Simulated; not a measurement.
# EuS (Fm-3m): a series of runs, part 2 of 2

The steps go on from the part before.

**5. Single point, PBE, collinear spin, ferromagnetic start**

Contents of input.yaml:

```yaml
crystal:
  lattice:
    - [0.0, 2.9785, 2.9785]
    - [2.9785, 0.0, 2.9785]
    - [2.9785, 2.9785, 0.0]
  atoms:
    - { symbol: Eu, position: [0.0, 0.0, 0.0], spin: 7.0 }
    - { symbol: S, position: [0.5, 0.5, 0.5] }
hamiltonian:
  xc: pbe
  pseudopotentials: { kind: paw }
magnetization:
  spin_polarized: true
kpoints:
  mp_grid: { grid: [8, 8, 8] }
scf:
  occupations: { method: gaussian, width: 0.021 }
output:
  forces: true
  stress: true
  eigenvalues: true
```

Potentials or basis: built-in PAW.

Launch:

```console
> dft run input.yaml --threads 2 --pin off --max-ram 5632MiB --backend cpu --events-out ev --progress --plain --runs-dir out
```

What it wrote:

```text
Warning: RAYON_NUM_THREADS=2 ignored (pool sized by the plan → 2); use --threads N
Engine: dft, aarch64-unknown-linux-gnu
Pseudopotentials: kind: paw
Pseudopotential: Eu, paw, valence charge 17, recommended cutoff 420 eV (normal), Eu.paw
Pseudopotential: S, paw, valence charge 6, recommended cutoff 420 eV (normal), S.paw
Functional definition: PBE
  parameter kappa = 0.804
  parameter beta = 0.06672455060314922
  exchange = pbe_x(kappa = kappa, mu = beta*pi^2/3)
  correlation = pbe_c(beta = beta)
Crystal: 2 atoms, lattice volume = 52.847 Å³
Basis set: ecut = 420 eV, 1037 PW (Γ), exchange–correlation on 60×60×60 points (8 copies of the dense FFT grid, shifted against one another)
Bands: 19, of which v1, the nominal top of the filled ones, is band 12 counted from 1 (11 counted from 0)
Symmetry: 48 space group operations
Space group: Fm-3m (ITA 225), of the structure as read, at distance tolerance 3.8e-5 Å
Magnetic group: BNS 225.116 (UNI 1618), of the structure as read, at distance tolerance 3.8e-5 Å
k-points: 29 of 512
Non-local potential: Eu, projectors of the file, l = 0: 3, l = 1: 2, l = 2: 2, l = 3: 3
Non-local potential: S, projectors of the file, l = 0: 2, l = 1: 2, l = 2: 2
PAW form: soft (Blöchl's): semilocal exchange-correlation on the pseudo side does not see the compensation charge
PAW one-centre angular grid: Eu, 590 points (default); XC on 64 Gauss nodes
PAW one-centre angular grid: S, 110 points (default); XC on 64 Gauss nodes
Initial density: superposition of atomic densities (chi_scale 0.1, normalization cell)
Starting moments: Σ|m| = 7 μB on 1 of 2 sites
Initial wavefunctions: pseudopotential atomic-orbital guess
Functional: x = pbe(κ = 0.804, μ = 0.2195149727645171), c = pbe(β = 0.06672455060314922)
SCF iter   1: F=—  HF=-9672.008608 eV  |F-HF|=—  |Δ(HF+E_count)|=         —  Δρ=4.01e-2 (↑4.01e-2 ↓2.35e-2)  dr2=9.89e-1  dr2_m=3.63e-1  M=6.865 μB ∫|m|=6.956 μB  β_m=0.30  ethr=3.10e-3  ⟨swp⟩=6.1  Hψ=5256  notcnv=0
Mixer restart at iter 1: flushing history
preconditioner: auto → Kerker (q_TF=auto, 2.375 Å⁻¹)  [metal: Δε(μ)=0.022 eV  Ē_g=12.054 eV  σ=0.021 eV  W_gap=0.46  n_scr=14 (ndim 8)  ℏωp=23.4 eV  f_vac=0.000  D(μ)=3.98/eV (n_scr^D=58)]
spin=Collinear: Kerker preconditioning applied to the charge; magnetization (m = ρ↑ − ρ↓) channel mixes plain (no charge-response kernel on spin).
SCF iter   2: F=—  HF=-9672.208797 eV  |F-HF|=—  |Δ(HF+E_count)|=   2.00e-1  Δρ=2.68e-2 (↑2.68e-2 ↓1.68e-2)  dr2=5.01e-1  dr2_m=1.65e-1  M=6.871 μB ∫|m|=6.966 μB  β_m=0.54  ethr=3.10e-3  ⟨swp⟩=2.3  Hψ=2086  notcnv=0  defer=58
SCF iter   3: F=—  HF=-9672.627540 eV  |F-HF|=—  |Δ(HF+E_count)|=   4.19e-1  Δρ=1.49e-2 (↑1.49e-2 ↓4.59e-3)  dr2=1.25e-1  dr2_m=3.03e-2  M=6.896 μB ∫|m|=7.020 μB  β_m=0.64  ethr=2.18e-3  ⟨swp⟩=2.9  Hψ=2090  notcnv=0  defer=64
SCF iter   4: F=—  HF=-9672.825787 eV  |F-HF|=—  |Δ(HF+E_count)|=         —  Δρ=6.62e-3 (↑6.62e-3 ↓2.63e-3)  dr2=5.03e-2  dr2_m=3.37e-3  M=6.965 μB ∫|m|=7.092 μB  β_m=0.64  ethr=5.46e-4  ⟨swp⟩=3.0  Hψ=2615  notcnv=0  defer=63
Mixer restart at iter 4: flushing history
SCF iter   5: F=—  HF=-9672.868436 eV  |F-HF|=—  |Δ(HF+E_count)|=   4.26e-2  Δρ=4.18e-3 (↑4.18e-3 ↓1.78e-3)  dr2=2.57e-2  dr2_m=1.11e-3  M=6.971 μB ∫|m|=7.102 μB  β_m=0.72  ethr=2.19e-4  ⟨swp⟩=3.0  Hψ=1939  notcnv=0  defer=70
SCF iter   6: F=—  HF=-9672.891762 eV  |F-HF|=—  |Δ(HF+E_count)|=   2.33e-2  Δρ=1.20e-3 (↑1.20e-3 ↓7.62e-4)  dr2=3.20e-3  dr2_m=9.10e-5  M=6.988 μB ∫|m|=7.120 μB  β_m=0.82  ethr=1.12e-4  ⟨swp⟩=3.5  Hψ=2721  notcnv=0  defer=74
SCF iter   7: F=—  HF=-9672.891574 eV  |F-HF|=—  |Δ(HF+E_count)|=   1.89e-4  Δρ=1.57e-3 (↑1.57e-3 ↓4.47e-4)  dr2=1.30e-3  dr2_m=2.35e-4  M=6.988 μB ∫|m|=7.120 μB  β_m=0.81  ethr=1.39e-5  ⟨swp⟩=3.0  Hψ=2417  notcnv=0  defer=74
SCF iter   8: F=—  HF=-9672.892532 eV  |F-HF|=—  |Δ(HF+E_count)|=   9.58e-4  Δρ=3.95e-4 (↑3.95e-4 ↓2.36e-4)  dr2=1.40e-4  dr2_m=1.44e-5  M=6.988 μB ∫|m|=7.121 μB  β_m=0.90  ethr=5.65e-6  ⟨swp⟩=2.4  Hψ=2179  notcnv=0  defer=74
SCF iter   9: F=—  HF=-9672.892677 eV  |F-HF|=—  |Δ(HF+E_count)|=   1.45e-4  Δρ=1.54e-4 (↑1.54e-4 ↓7.02e-5)  dr2=1.78e-5  dr2_m=2.08e-6  M=6.988 μB ∫|m|=7.121 μB  β_m=0.95  ethr=6.08e-7  ⟨swp⟩=2.7  Hψ=2051  notcnv=0  defer=74
SCF iter  10: F=—  HF=-9672.889397 eV  |F-HF|=—  |Δ(HF+E_count)|=   3.28e-3  Δρ=4.65e-5 (↑4.65e-5 ↓1.52e-5)  dr2=1.14e-6  dr2_m=2.35e-7  M=6.988 μB ∫|m|=7.121 μB  β_m=0.98  ethr=7.74e-8  ⟨swp⟩=2.2  Hψ=1992  notcnv=0  defer=74
SCF iter  11: F=—  HF=-9672.889399 eV  |F-HF|=—  |Δ(HF+E_count)|=   1.59e-6  Δρ=3.86e-6 (↑3.86e-6 ↓2.07e-6)  dr2=1.44e-8  dr2_m=1.64e-9  M=6.988 μB ∫|m|=7.121 μB  β_m=0.97  ethr=4.94e-9  ⟨swp⟩=2.0  Hψ=1768  notcnv=0  defer=74
SCF iter  12: F=-9672.889399 eV  HF=-9672.889399 eV  |F-HF|=6.93e-10  |Δ(HF+E_count)|=   2.81e-8  Δρ=2.46e-6 (↑2.46e-6 ↓5.44e-7)  dr2=2.96e-9  dr2_m=7.01e-10  M=6.988 μB ∫|m|=7.121 μB  ethr=6.27e-11  ⟨swp⟩=5.8  Hψ=4641  notcnv=0
SCF 1 converged in 12 iterations: F = -9672.889399 eV  dr2 = 2.96e-9
SCF converged after 12 iterations
Magnetization: 6.9883 μB (14.9941 up, 8.0059 down)
Absolute magnetization: 7.1211 μB (∫|ρ↑−ρ↓|, with the PAW one-centre terms)
Spin contamination: 0.0109 ħ² per cell (⟨S²⟩ above its minimum at these occupations)
Per-site moments (μB) at R_I (Å): [(6.76275955215783, 1.22863125), (-0.059845727860750736, 1.22863125)]
Free energy (F): -9672.889399 eV
Harris-Foulkes:  -9672.889399 eV  (|F-HF|=6.93e-10)
Internal energy: -9672.889247 eV  (E = F + TS)
E sigma→0 (E₀):  -9672.889323 eV
Entropy (-TS):   -0.000152 eV (-0.076 meV/atom)
Fermi energy:    10.287559 eV
--- Per-component energies (eV) ---
  E_band       = -7.566838
  E_kinetic    = 460.186038
  E_local      = -2149.955125  (includes V_loc(G=0)·N_el)
  E_nonlocal   = 499.468004
  E_hartree    = 850.458270
  E_xc         = -276.232714
  E_vxc        = -292.758515  (∫ρ·V_xc dr)
  E_paw        = -6987.169038  (= ΣΔE_a)
  E_vpaw       = -225.421051  (= ΣTr[D̂ρ^β])
  E_aug_tail   = 0.000002  (compensation charges beyond the density's cutoff)
  E_ewald      = -2069.644683
  E_smearing   = -0.000152  (= −TS)
  E_closure    = -0.000000  (closes the sum)
  Σ components = -9672.889399   (vs F -9672.889399, Δ=0.00e0)
--- Forces (eV/Å), atoms counted from 1 ---
  atom   1  Eu    -0.00000000     0.00000000     0.00000000
  atom   2  S      0.00000000    -0.00000000    -0.00000000
  max |Σ_I F_I| component: 2.73e-30 eV/Å
--- Stress (GPa, compression-positive) ---
       -2.471525      -0.000000       0.000000
        0.000000      -2.471525       0.000000
        0.000000      -0.000000      -2.471525
  P = ⅓ Tr σ = -2.4715 GPa (-24.715 kbar)
--- Band table (eV; the first three rows and the last of 58) ---
  k-point 0 ↑: bands = ["-31.1199", "-9.8244", "-9.8244", "-9.8244", "-3.1219", "7.5786", "7.5786", "7.5786", "9.9190", "10.0768", "10.0768", "10.0768", "10.3937", "10.3937", "10.3937", "11.1717", "11.4356", "11.4356", "11.4356"]
  k-point 1 ↑: bands = ["-31.1180", "-9.8760", "-9.8281", "-9.8281", "-3.0036", "7.0310", "7.3785", "7.3785", "9.9113", "10.0469", "10.0469", "10.0776", "10.2187", "10.2586", "10.2586", "11.4706", "11.7291", "11.7291", "12.0573"]
  k-point 2 ↑: bands = ["-31.1134", "-9.9956", "-9.8369", "-9.8369", "-2.7133", "6.0460", "6.9661", "6.9661", "9.8984", "9.9952", "9.9952", "10.0791", "10.1024", "10.1161", "10.1161", "11.8156", "12.4523", "12.4523", "13.4355"]
  k-point 28 ↓: bands = ["-28.0224", "-7.7253", "-7.7253", "-7.6894", "-2.5371", "6.3937", "6.8056", "6.8056", "12.5796", "12.5796", "14.4638", "14.5672", "14.6072", "14.6072", "14.7591", "15.0017", "15.0017", "15.0268", "15.3971"]
```

Wall time 3 s (2 threads of Arm Neoverse V2, shared host); peak memory 0.37 GiB.

Results:

```
Free energy            : -9672.8894 eV
Pressure               : -2.5 GPa
Band gap on the k mesh : none (metal or under the smearing width)
Net moment             : 6.99 μB per cell
Absolute moment        : 7.12 μB per cell
Site moments           : Eu +6.76; S -0.06 μB
```

Caveat: spin-orbit coupling is left out, which moves the levels of the heavy elements; a cell with one magnetic atom can't hold antiferromagnetic order, which such compounds often take; without U or exact exchange the f levels are misplaced, which can shift volumes.

**6. Summary**

```tsv
smearing	gap on the mesh (eV)	pressure (GPa)	moment (μB)
gaussian 0.018 eV	none	-2.5	6.99
gaussian 0.019 eV	none	-2.5	6.99
gaussian 0.02 eV	none	-2.5	6.99
gaussian 0.021 eV	none	-2.5	6.99
```

Alike in all rows: task single point; level PBE; potentials or basis built-in PAW; spin collinear, ferromagnetic start; cell as given; k mesh 8 × 8 × 8; cutoff (eV) 420.

Every run on the cell as given and a fine mesh finds a metal.

Caveats: spin-orbit coupling is left out, which moves the levels of the heavy elements; a cell with one magnetic atom can't hold antiferromagnetic order, which such compounds often take; without U or exact exchange the f levels are misplaced, which can shift volumes.

Total energies depend on the potentials used, so only differences within one code and one set of settings carry meaning.

**7. How close it comes**

Step 2. A measured gap of EuS is 1.72 eV (optical; 300 K; powder; “Crystal-field mediated electronic transitions of EuS up to 35 GPa”, 2022, pmc:8786971); the calculated 0.00 eV misses it by -1.72 eV. So large a miss can be the level of theory's own, or it may mean another phase, state or a wrong row. Spin-orbit coupling on Eu is left out. The value is that of PBE on a finite k mesh, which can miss the band edges, without temperature or zero-point motion. Semilocal functionals fall short of measured gaps as a rule. The run's magnetic order (collinear spin, ferromagnetic start) needn't be the measured crystal's.

Step 3. Against the measured gap of EuS, 1.72 eV (optical; 300 K; powder; “Crystal-field mediated electronic transitions of EuS up to 35 GPa”, 2022, pmc:8786971), the calculated 0.00 eV is off by -1.72 eV. So large a miss can be the level of theory's own, or it may mean another phase, state or a wrong row. Spin-orbit coupling on Eu is left out. The value is that of PBE on a finite k mesh, which can miss the band edges, without temperature or zero-point motion. Semilocal functionals fall short of measured gaps as a rule. The run's magnetic order (collinear spin, ferromagnetic start) needn't be the measured crystal's.

Step 4. A measured gap of EuS is 1.72 eV (optical; 300 K; powder; “Crystal-field mediated electronic transitions of EuS up to 35 GPa”, 2022, pmc:8786971); the calculated 0.00 eV misses it by -1.72 eV. So large a miss can be the level of theory's own, or it may mean another phase, state or a wrong row. Spin-orbit coupling on Eu is left out. The value is that of PBE on a finite k mesh, which can miss the band edges, without temperature or zero-point motion. Semilocal functionals fall short of measured gaps as a rule. The run's magnetic order (collinear spin, ferromagnetic start) needn't be the measured crystal's.

Step 5. A measured gap of EuS is 1.72 eV (optical; 300 K; powder; “Crystal-field mediated electronic transitions of EuS up to 35 GPa”, 2022, pmc:8786971); the calculated 0.00 eV misses it by -1.72 eV. So large a miss can be the level of theory's own, or it may mean another phase, state or a wrong row. Spin-orbit coupling on Eu is left out. The value is that of PBE on a finite k mesh, which can miss the band edges, without temperature or zero-point motion. Semilocal functionals fall short of measured gaps as a rule. The run's magnetic order (collinear spin, ferromagnetic start) needn't be the measured crystal's.
